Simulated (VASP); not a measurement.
# TaN (P-6m2) in VASP: further runs, part 2 of 2

VASP 6.6.1.

**4. Equation of state, PBEsol, 10.56 Å³/atom (volume scaled by 0.98)**

The input, INCAR:

```
ALGO     = Normal         # electronic algorithm
EDIFF    = 1E-7           # SCF threshold, eV
ENCUT    = 520            # plane-wave cutoff, eV
GGA      = PS             # functional
ISIF     = 2              # what is computed and relaxed
ISMEAR   = -1             # smearing method
LASPH    = True           # aspherical terms in the spheres
LCHARG   = False          # write CHGCAR
LREAL    = False          # projectors in reciprocal space
LWAVE    = False          # write WAVECAR
NBANDS   = 15             # bands
NELM     = 80             # most SCF steps
PREC     = Accurate       # precision mode
SIGMA    = 0.05           # smearing width, eV
```

The input, KPOINTS:

```
k-points
0
Gamma
  10 10 9
```

The input, POSCAR:

```
TaN
1.0
    2.9182812851      0.0000000000      0.0000000000
   -1.4591406425      2.5273057282      0.0000000000
    0.0000000000      0.0000000000      2.8636504237
Ta N
1 1
Direct
    0.0000000000      0.0000000000      0.5000000000
    0.6666666667      0.3333333333      0.0000000000
```

Launch:

```bash
cat potpaw_PBE.64/Ta_pv/POTCAR potpaw_PBE.64/N/POTCAR > POTCAR
mpirun -np 1 vasp_std > vasp.out
```

Wall time 13 s (1 thread of Intel Xeon Platinum 8259CL at 2.50GHz (Skylake/Cascade Lake), shared host); peak memory 0.15 GiB.

It converged, with:

```yaml
Free_energy: -23.8044 eV
Pressure: 3.2 GPa
Band_gap_on_the_k_mesh: none (metal or under the smearing width)
```

Caveat: the PAW data sets were made with another functional, which shifts forces and pressure a little.

**5. Equation of state, PBEsol, 10.99 Å³/atom (volume scaled by 1.02)**

INCAR is that of step 4.

KPOINTS is that of step 4.

The input, POSCAR:

```
TaN
1.0
    2.9574575207      0.0000000000      0.0000000000
   -1.4787287603      2.5612333435      0.0000000000
    0.0000000000      0.0000000000      2.9020932717
Ta N
1 1
Direct
    0.0000000000      0.0000000000      0.5000000000
    0.6666666667      0.3333333333      0.0000000000
```

Launch:

```bash
cat potpaw_PBE.64/Ta_pv/POTCAR potpaw_PBE.64/N/POTCAR > POTCAR
mpirun -np 1 vasp_std > vasp.out
```

Run time: 13 s. Hardware: 1 thread of Intel Xeon Platinum 8259CL at 2.50GHz (Skylake/Cascade Lake), shared host; peak memory 0.15 GiB.

Results (log left out):

```
Free energy            : -23.7838 eV
Pressure               : -10.7 GPa
Band gap on the k mesh : none (metal or under the smearing width)
```

Caveat: the PAW data sets were made with another functional, which shifts forces and pressure a little.

**6. Equation of state, PBEsol, 11.21 Å³/atom (volume scaled by 1.04)**

INCAR is that of step 5.

KPOINTS is that of step 5.

The input, POSCAR:

```
TaN
1.0
    2.9766623284      0.0000000000      0.0000000000
   -1.4883311642      2.5778651949      0.0000000000
    0.0000000000      0.0000000000      2.9209385612
Ta N
1 1
Direct
    0.0000000000      0.0000000000      0.5000000000
    0.6666666667      0.3333333333      0.0000000000
```

Potentials or basis: VASP PAW PBE potentials, release 64 (Ta_pv, N).

Launch:

```bash
cat potpaw_PBE.64/Ta_pv/POTCAR potpaw_PBE.64/N/POTCAR > POTCAR
mpirun -np 1 vasp_std > vasp.out
```

Wall time 13 s (1 thread of Intel Xeon Platinum 8259CL at 2.50GHz (Skylake/Cascade Lake), shared host); peak memory 0.15 GiB.

Results (log left out):

- Free energy: -23.7474 eV
- Pressure: -16.6 GPa
- Band gap on the k mesh: none (metal or under the smearing width)

Caveat: the PAW data sets were made with another functional, which shifts forces and pressure a little.

**7. Equation of state, PBEsol, 11.42 Å³/atom (volume scaled by 1.06)**

INCAR is that of step 6.

KPOINTS is that of step 6.

The input, POSCAR:

```
TaN
1.0
    2.9956224723      0.0000000000      0.0000000000
   -1.4978112361      2.5942851611      0.0000000000
    0.0000000000      0.0000000000      2.9395437670
Ta N
1 1
Direct
    0.0000000000      0.0000000000      0.5000000000
    0.6666666667      0.3333333333      0.0000000000
```

Launch:

```bash
cat potpaw_PBE.64/Ta_pv/POTCAR potpaw_PBE.64/N/POTCAR > POTCAR
mpirun -np 1 vasp_std > vasp.out
```

Wall time 13 s (1 thread of Intel Xeon Platinum 8259CL at 2.50GHz (Skylake/Cascade Lake), shared host); peak memory 0.15 GiB.

The run converged. Its results:

```
Free energy            : -23.6959 eV
Pressure               : -21.9 GPa
Band gap on the k mesh : none (metal or under the smearing width)
```

Caveat: the PAW data sets were made with another functional, which shifts forces and pressure a little.

**8. Equation of state, PBEsol**

No new run: the results of the series are fitted here.

What came out:

| Quantity | Value |
| --- | --- |
| Equilibrium volume | 10.66 Å³/atom |
| Bulk modulus at fixed shape and positions | 364 GPa |
| Pressure derivative of the bulk modulus | 4.4 |

Energy against volume, from the lowest point:
| volume (Å³/atom) | energy (meV/atom) |
| --- | --- |
| 10.129 | 31.50 |
| 10.345 | 9.95 |
| 10.560 | 0.00 |
| 10.776 | 0.47 |
| 10.991 | 10.30 |
| 11.207 | 28.50 |
| 11.422 | 54.23 |

Caveat: the cell was scaled at fixed shape and fractional positions, which overstates the stiffness of a crystal with free parameters, most of all of layers and chains; the PAW data sets were made with another functional, which shifts forces and pressure a little.

**9. Equation of state, PBE, 10.13 Å³/atom (volume scaled by 0.94)**

The input, INCAR:

```
ALGO     = Normal         # electronic algorithm
EDIFF    = 1E-7           # SCF threshold, eV
ENCUT    = 520            # plane-wave cutoff, eV
GGA      = PE             # functional
ISIF     = 2              # what is computed and relaxed
ISMEAR   = -1             # smearing method
LASPH    = T              # aspherical terms in the spheres
LCHARG   = F              # write CHGCAR
LREAL    = F              # projectors in reciprocal space
LWAVE    = F              # write WAVECAR
NBANDS   = 15             # bands
NELM     = 100            # most SCF steps
PREC     = Accurate       # precision mode
SIGMA    = 0.05           # smearing width, eV
```

KPOINTS is that of step 7.

The input, POSCAR:

```
TaN
1.0
    2.8780239874      0.0000000000      0.0000000000
   -1.4390119937      2.4924418858      0.0000000000
    0.0000000000      0.0000000000      2.8241467514
Ta N
1 1
Direct
    0.0000000000      0.0000000000      0.5000000000
    0.6666666667      0.3333333333      0.0000000000
```

Potentials or basis: VASP PAW PBE potentials, release 64 (Ta_pv, N).

Launch:

```bash
cat potpaw_PBE.64/Ta_pv/POTCAR potpaw_PBE.64/N/POTCAR > POTCAR
mpirun -np 1 vasp_std > vasp.out
```

Wall time 13 s (1 thread of Intel Xeon Platinum 8488C (Sapphire Rapids), shared host); peak memory 0.15 GiB.

Results (log left out):

```yaml
Free_energy: -22.2985 eV
Pressure: 31.0 GPa
Band_gap_on_the_k_mesh: none (metal or under the smearing width)
```

**10. Equation of state, PBE, 10.34 Å³/atom (volume scaled by 0.96)**

The input, INCAR:

```
PREC = Accurate
ENCUT = 520
EDIFF = 1E-7
ISMEAR = -1
SIGMA = 0.05
LREAL = False
LASPH = True
NELM = 100
ALGO = Normal
ISIF = 2
LWAVE = False
LCHARG = False
GGA = PE
NBANDS = 15
```

The input, KPOINTS:

```
Automatic mesh
0
Gamma
  10 10 9
```

The input, POSCAR:

```
TaN
1.0
    2.8982924298      0.0000000000      0.0000000000
   -1.4491462149      2.5099948717      0.0000000000
    0.0000000000      0.0000000000      2.8440357641
Ta N
1 1
Direct
    0.0000000000      0.0000000000      0.5000000000
    0.6666666667      0.3333333333      0.0000000000
```

Launch:

```bash
cat potpaw_PBE.64/Ta_pv/POTCAR potpaw_PBE.64/N/POTCAR > POTCAR
mpirun -np 1 vasp_std > vasp.out
```

Wall time 12 s (1 thread of Intel Xeon Platinum 8488C (Sapphire Rapids), shared host); peak memory 0.15 GiB.

It converged, with:

| Quantity | Value |
| --- | --- |
| Free energy | -22.3693 eV |
| Pressure | 21.5 GPa |
| Band gap on the k mesh | none (metal or under the smearing width) |

**11. Equation of state, PBE, 10.56 Å³/atom (volume scaled by 0.98)**

The input, INCAR:

```
SYSTEM = TaN
ALGO = Normal
EDIFF = 1E-7
ENCUT = 520
GGA = PE
ISIF = 2
ISMEAR = -1
LASPH = .True.
LCHARG = .False.
LREAL = .False.
LWAVE = .False.
NBANDS = 15
NELM = 60
PREC = Accurate
SIGMA = 0.05
```

The input, KPOINTS:

```
k-points
0
Gamma
  10 10 9
  0 0 0
```

The input, POSCAR:

```
TaN
1.0
    2.9182812851      0.0000000000      0.0000000000
   -1.4591406425      2.5273057282      0.0000000000
    0.0000000000      0.0000000000      2.8636504237
Ta N
1 1
Direct
    0.0000000000      0.0000000000      0.5000000000
    0.6666666667      0.3333333333      0.0000000000
```

Launch:

```bash
cat potpaw_PBE.64/Ta_pv/POTCAR potpaw_PBE.64/N/POTCAR > POTCAR
mpirun -np 1 vasp_std > vasp.out
```

Run time: 14 s. Hardware: 1 thread of Intel Xeon Platinum 8488C (Sapphire Rapids), shared host; peak memory 0.15 GiB.

Results (log left out):

* Free energy: -22.4160 eV
* Pressure: 13.0 GPa
* Band gap on the k mesh: none (metal or under the smearing width)

**12. Equation of state, PBE, 10.99 Å³/atom (volume scaled by 1.02)**

The input, INCAR:

```
  ALGO = Normal
  EDIFF = 1E-7
  ENCUT = 520
  GGA = PE
  ISIF = 2
  ISMEAR = -1
  LASPH = T
  LCHARG = F
  LREAL = F
  LWAVE = F
  NBANDS = 15
  NELM = 60
  PREC = Accurate
  SIGMA = 0.05
```

The input, KPOINTS:

```
k-points
0
Gamma
  10 10 9
```

The input, POSCAR:

```
TaN
1.0
    2.9574575207      0.0000000000      0.0000000000
   -1.4787287603      2.5612333435      0.0000000000
    0.0000000000      0.0000000000      2.9020932717
Ta N
1 1
Direct
    0.0000000000      0.0000000000      0.5000000000
    0.6666666667      0.3333333333      0.0000000000
```

Potentials or basis: VASP PAW PBE potentials, release 64 (Ta_pv, N).

Launch:

```bash
cat potpaw_PBE.64/Ta_pv/POTCAR potpaw_PBE.64/N/POTCAR > POTCAR
mpirun -np 1 vasp_std > vasp.out
```

It took 11 s on 1 thread of Intel Xeon Platinum 8488C (Sapphire Rapids), shared host; peak memory 0.15 GiB.

The run converged. Its results:

```
Free energy            : -22.4464 eV
Pressure               : -1.5 GPa
Band gap on the k mesh : none (metal or under the smearing width)
```

**13. Equation of state, PBE, 11.21 Å³/atom (volume scaled by 1.04)**

The input, INCAR:

```
ALGO = Normal
EDIFF = 1E-7
ENCUT = 520
GGA = PE
ISIF = 2
ISMEAR = -1
LASPH = True
LCHARG = False
LREAL = False
LWAVE = False
NBANDS = 15
NELM = 100
PREC = Accurate
SIGMA = 0.05
```

KPOINTS is that of step 12.

The input, POSCAR:

```
TaN
1.0
    2.9766623284      0.0000000000      0.0000000000
   -1.4883311642      2.5778651949      0.0000000000
    0.0000000000      0.0000000000      2.9209385612
Ta N
1 1
Direct
    0.0000000000      0.0000000000      0.5000000000
    0.6666666667      0.3333333333      0.0000000000
```

Launch:

```bash
cat potpaw_PBE.64/Ta_pv/POTCAR potpaw_PBE.64/N/POTCAR > POTCAR
mpirun -np 1 vasp_std > vasp.out
```

Wall time 13 s (1 thread of Intel Xeon Platinum 8488C (Sapphire Rapids), shared host); peak memory 0.15 GiB.

Results (log left out):

* Free energy: -22.4343 eV
* Pressure: -7.7 GPa
* Band gap on the k mesh: none (metal or under the smearing width)

**14. Equation of state, PBE, 11.42 Å³/atom (volume scaled by 1.06)**

The input, INCAR:

```
SYSTEM = TaN
  PREC = Accurate
  ENCUT = 520
  EDIFF = 1E-7
  ISMEAR = -1
  SIGMA = 0.05
  LREAL = .False.
  LASPH = .True.
  NELM = 60
  ALGO = Normal
  ISIF = 2
  LWAVE = .False.
  LCHARG = .False.
  GGA = PE
  NBANDS = 15
```

The input, KPOINTS:

```
regular mesh
0
Gamma
  10 10 9
  0 0 0
```

The input, POSCAR:

```
TaN
1.0
    2.9956224723      0.0000000000      0.0000000000
   -1.4978112361      2.5942851611      0.0000000000
    0.0000000000      0.0000000000      2.9395437670
Ta N
1 1
Direct
    0.0000000000      0.0000000000      0.5000000000
    0.6666666667      0.3333333333      0.0000000000
```

Launch:

```bash
cat potpaw_PBE.64/Ta_pv/POTCAR potpaw_PBE.64/N/POTCAR > POTCAR
mpirun -np 1 vasp_std > vasp.out
```

Run time: 11 s. Hardware: 1 thread of Intel Xeon Platinum 8488C (Sapphire Rapids), shared host; peak memory 0.15 GiB.

It converged, with:

| Quantity | Value |
| --- | --- |
| Free energy | -22.4064 eV |
| Pressure | -13.2 GPa |
| Band gap on the k mesh | none (metal or under the smearing width) |

**15. Equation of state, PBE**

Potentials or basis: VASP PAW PBE potentials, release 64 (Ta_pv, N).

No new run: the results of the series are fitted here.

What came out:

| Property | Result |
| --- | --- |
| Equilibrium volume | 10.95 Å³/atom |
| Bulk modulus at fixed shape and positions | 339 GPa |
| Pressure derivative of the bulk modulus | 4.4 |

Energy against volume, from the lowest point:
```csv
volume (Å³/atom),energy (meV/atom)
10.129,73.95
10.345,38.54
10.560,15.20
10.776,2.72
10.991,0.00
11.207,6.06
11.422,20.03
```

Caveat: the cell was scaled at fixed shape and fractional positions, which overstates the stiffness of a crystal with free parameters, most of all of layers and chains. The run has no spin-orbit coupling, so splittings on Ta are missing.
